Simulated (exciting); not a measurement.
# Si (I4/mmm) in exciting: a series of runs

One crystal, Si, is run at these levels: PBE, LDA, RPBE, SCAN; tasks: single point.

Everything below comes from runs of exciting sodium. Logs are shortened: lines on timing, memory, paths and dates and some standing lists are left out, and cuts for length are marked.

## Step 1: The crystal as given

It takes space group I4/mmm (No. 139, tetragonal). The conventional cell has a = 3.254 Å, b = 3.254 Å, c = 2.641 Å, α = 90.00°, β = 90.00°, γ = 90.00°. Around Si (site symmetry 4/mmm) lie 10 Si at 2.64 to 2.65 Å.

This isn't the form of Si at room conditions, which is diamond.

## Step 2: Single point, PBE

Contents of input.xml:

```xml
<input>
  <title>Si</title>
  <structure speciespath="./" tshift="false">
    <crystal scale="1">
      <basevect>-3.074423645765 3.074423645765 2.495061810668</basevect>
      <basevect>3.074423645765 -3.074423645765 2.495061810668</basevect>
      <basevect>3.074423645765 3.074423645765 -2.495061810668</basevect>
    </crystal>
    <species speciesfile="Si.xml" rmt="2">
      <atom coord="0.000000000000 0.000000000000 0.000000000000"/>
    </species>
  </structure>
  <groundstate do="fromscratch" ngridk="13 13 13" rgkmax="7.5" gmaxvr="14" lmaxapw="10" lmaxmat="10" lmaxvr="8" xctype="GGA_PBE" stype="Gaussian" swidth="0.00183747" nempty="8" ValenceRelativity="iora*" epsengy="1e-05" epspot="1e-05" maxscl="60" tforce="true" outputlevel="normal"/>
</input>
```

Potentials or basis: all-electron LAPW+lo, shipped species files, valence relativity iora*.

Command:

```console
> OMP_NUM_THREADS=1 exciting_smp
```

INFO.OUT:

```text
================================================================================
EXCITING SODIUM started
All units are atomic (Hartree, Bohr, etc.)
================================================================================

********************************************************************************
* Ground-state run starting from atomic densities                              *
********************************************************************************

++++++++++++++++++++++++++++++++++++++++++++++++++++++++++++++++++++++++++++++++
+ Starting initialization                                                      +
++++++++++++++++++++++++++++++++++++++++++++++++++++++++++++++++++++++++++++++++

 Lattice vectors (cartesian) :
     -3.0744236458      3.0744236458      2.4950618107
      3.0744236458     -3.0744236458      2.4950618107
      3.0744236458      3.0744236458     -2.4950618107

 Reciprocal lattice vectors (cartesian) :
     -0.0000000000      1.0218476747      1.2591241789
      1.0218476747     -0.0000000000      1.2591241789
      1.0218476747      1.0218476747      0.0000000000

 Unit cell volume                           :      94.3341028790
 Brillouin zone volume                      :       2.6294861124

 Species :    1 (Si)
     parameters loaded from                 :    Si.xml
     name                                   :    silicon
     nuclear charge                         :     -14.00000000
     electronic charge                      :      14.00000000
     atomic mass                            :   51196.73454000
     muffin-tin radius                      :       2.00000000
     # of radial points in muffin-tin       :     300

     atomic positions (lattice) :
       1 :   0.00000000  0.00000000  0.00000000

 Total number of atoms per unit cell        :       1

 Spin treatment                             :    spin-unpolarised

 Number of Bravais lattice symmetries       :      16
 Number of crystal symmetries               :      16

 k-point grid                               :      13   13   13
 Total number of k-points                   :     196
 k-point set is reduced with crystal symmetries

 R^MT_min * |G+k|_max (rgkmax)              :       7.50000000
 Species with R^MT_min                      :       1 (Si)
 Maximum |G+k| for APW functions            :       3.75000000
 Maximum |G| for potential and density      :      14.00000000

 G-vector grid sizes                        :      24    24    24
 Total number of G-vectors                  :    4407

 Maximum angular momentum used for
     APW functions                          :      10
     computing H and O matrix elements      :      10
     potential and density                  :       8
     inner part of muffin-tin               :       2

 Total nuclear charge                       :     -14.00000000
 Total electronic charge                    :      14.00000000
 Total core charge                          :      10.00000000
 Total valence charge                       :       4.00000000

 Number of empty states                     :       8
 Total number of valence states             :      11

 Maximum Hamiltonian size                   :     100
 Maximum number of plane-waves              :      96
 Total number of local-orbitals             :       4

 Exchange-correlation type                  :      20
     Perdew-Burke-Ernzerhof, Phys. Rev. Lett. 77, 3865 (1996)
     Generalised gradient approximation (GGA)

 Smearing scheme                            :    Gaussian
 Smearing width                             :       0.00183747

 Using multisecant Broyden potential mixing

++++++++++++++++++++++++++++++++++++++++++++++++++++++++++++++++++++++++++++++++
+ Ending initialization                                                        +
++++++++++++++++++++++++++++++++++++++++++++++++++++++++++++++++++++++++++++++++

********************************************************************************
* Groundstate module started                                                   *
********************************************************************************
 Output level for this task is set to normal

++++++++++++++++++++++++++++++++++++++++++++++++++++++++++++++++++++++++++++++++
+ Self-consistent loop started                                                 +
++++++++++++++++++++++++++++++++++++++++++++++++++++++++++++++++++++++++++++++++
 Density and potential initialised from atomic data

++++++++++++++++++++++++++++++++++++++++++++++++++++++++++++++++++++++++++++++++
+ SCF iteration number :    1                                                  +
++++++++++++++++++++++++++++++++++++++++++++++++++++++++++++++++++++++++++++++++
 Total energy                               :      -289.72542666
 _______________________________________________________________
 Fermi energy                               :         0.37086457
 Kinetic energy                             :       291.13974018
 Coulomb energy                             :      -559.96700894
 Exchange energy                            :       -20.32618108
 Correlation energy                         :        -0.57197682

 DOS at Fermi energy (states/Ha/cell)       :        21.77608700

 Electron charges :
     core                                   :        10.00000000
     core leakage                           :         0.00372725
     valence                                :         4.00000000
     interstitial                           :         2.31100929
     charge in muffin-tin spheres :
                  atom     1    Si          :        11.68899071
     total charge in muffin-tins            :        11.68899071
     total charge                           :        14.00000000

++++++++++++++++++++++++++++++++++++++++++++++++++++++++++++++++++++++++++++++++
+ SCF iteration number :    2                                                  +
++++++++++++++++++++++++++++++++++++++++++++++++++++++++++++++++++++++++++++++++
 Total energy                               :      -289.81339127
 _______________________________________________________________
 Fermi energy                               :         0.36971628
 Kinetic energy                             :       291.05757398
 Coulomb energy                             :      -559.97147365
 Exchange energy                            :       -20.32760254
 Correlation energy                         :        -0.57188907

 DOS at Fermi energy (states/Ha/cell)       :        21.94855600

 Electron charges :
     core                                   :        10.00000000
     core leakage                           :         0.00370397
     valence                                :         4.00000000
     interstitial                           :         2.30751268
     charge in muffin-tin spheres :
                  atom     1    Si          :        11.69248732
     total charge in muffin-tins            :        11.69248732
     total charge                           :        14.00000000
[... 169 lines left out ...]
 RMS change in effective potential (target) :  0.853089E-07  ( 0.100000E-04)
 Absolute change in total energy   (target) :  0.838050E-05  ( 0.100000E-04)
 Charge distance                   (target) :  0.267834E-06  ( 0.100000E-04)
 Abs. change in max-nonIBS-force   (target) :   0.00000      ( 0.500000E-04)

++++++++++++++++++++++++++++++++++++++++++++++++++++++++++++++++++++++++++++++++
+ SCF iteration number :    9                                                  +
++++++++++++++++++++++++++++++++++++++++++++++++++++++++++++++++++++++++++++++++
 Total energy                               :      -290.01754559
 _______________________________________________________________
 Fermi energy                               :         0.36645554
 Kinetic energy                             :       290.84020417
 Coulomb energy                             :      -559.95631523
 Exchange energy                            :       -20.32978458
 Correlation energy                         :        -0.57164995

 DOS at Fermi energy (states/Ha/cell)       :        22.01936405

 Electron charges :
     core                                   :        10.00000000
     core leakage                           :         0.00365003
     valence                                :         4.00000000
     interstitial                           :         2.29865564
     charge in muffin-tin spheres :
                  atom     1    Si          :        11.70134436
     total charge in muffin-tins            :        11.70134436
     total charge                           :        14.00000000

 RMS change in effective potential (target) :  0.114813E-07  ( 0.100000E-04)
 Absolute change in total energy   (target) :  0.212305E-06  ( 0.100000E-04)
 Charge distance                   (target) :  0.500948E-07  ( 0.100000E-04)
 Abs. change in max-nonIBS-force   (target) :   0.00000      ( 0.500000E-04)

++++++++++++++++++++++++++++++++++++++++++++++++++++++++++++++++++++++++++++++++
| Convergency criteria checked for the last 2 iterations                       +
| Convergence targets achieved. Performing final SCF iteration                 +
++++++++++++++++++++++++++++++++++++++++++++++++++++++++++++++++++++++++++++++++
 Total energy                               :      -290.01754545
 _______________________________________________________________
 Fermi energy                               :         0.36645554
 Kinetic energy                             :       290.84020436
 Coulomb energy                             :      -559.95631529
 Exchange energy                            :       -20.32978458
 Correlation energy                         :        -0.57164995

 DOS at Fermi energy (states/Ha/cell)       :        22.01936024

 Electron charges :
     core                                   :        10.00000000
     core leakage                           :         0.00365003
     valence                                :         4.00000000
     interstitial                           :         2.29865565
     charge in muffin-tin spheres :
                  atom     1    Si          :        11.70134435
     total charge in muffin-tins            :        11.70134435
     total charge                           :        14.00000000

++++++++++++++++++++++++++++++++++++++++++++++++++++++++++++++++++++++++++++++++
+ Self-consistent loop stopped                                                 +
++++++++++++++++++++++++++++++++++++++++++++++++++++++++++++++++++++++++++++++++
 STATE.OUT is written

--------------------------------------------------------------------------------
- Writing atomic positions and forces                                          -
--------------------------------------------------------------------------------

 Atomic positions (lattice) :
 atom     1  Si  :     0.00000000    0.00000000    0.00000000

 Total atomic forces including IBS (cartesian) :
 atom     1  Si  :     0.00000000    0.00000000    0.00000000

 Atomic force components including IBS (cartesian) :
 atom     1  Si  :     0.00000000    0.00000000    0.00000000   HF force
                 :     0.00000000    0.00000000    0.00000000   core correction
                 :     0.00000000    0.00000000    0.00000000   IBS correction

********************************************************************************
* Groundstate module stopped                                                   *
********************************************************************************

--------------------------------------------------------------------------------
- CAUTION! Warnings have been written in file WARNING.OUT !                    -
--------------------------------------------------------------------------------
================================================================================
| EXCITING SODIUM stopped                                                      =
================================================================================
```

It took 15 s on 1 thread of Intel Xeon Platinum 8488C (Sapphire Rapids), shared host; peak memory 0.1 GiB.

What came out:

| Item | Value |
| --- | --- |
| Free energy | -7891.7805 eV |
| Band gap on the k mesh | none (metal or under the smearing width) |
| All electrons inside the program's atomic spheres | Si 11.70 (radii Si 2.0 bohr) |

Caveat: the log's total energy holds no entropy term; the free energy is that total less TS from the occupations.

(Continued in part 2 of 2.)
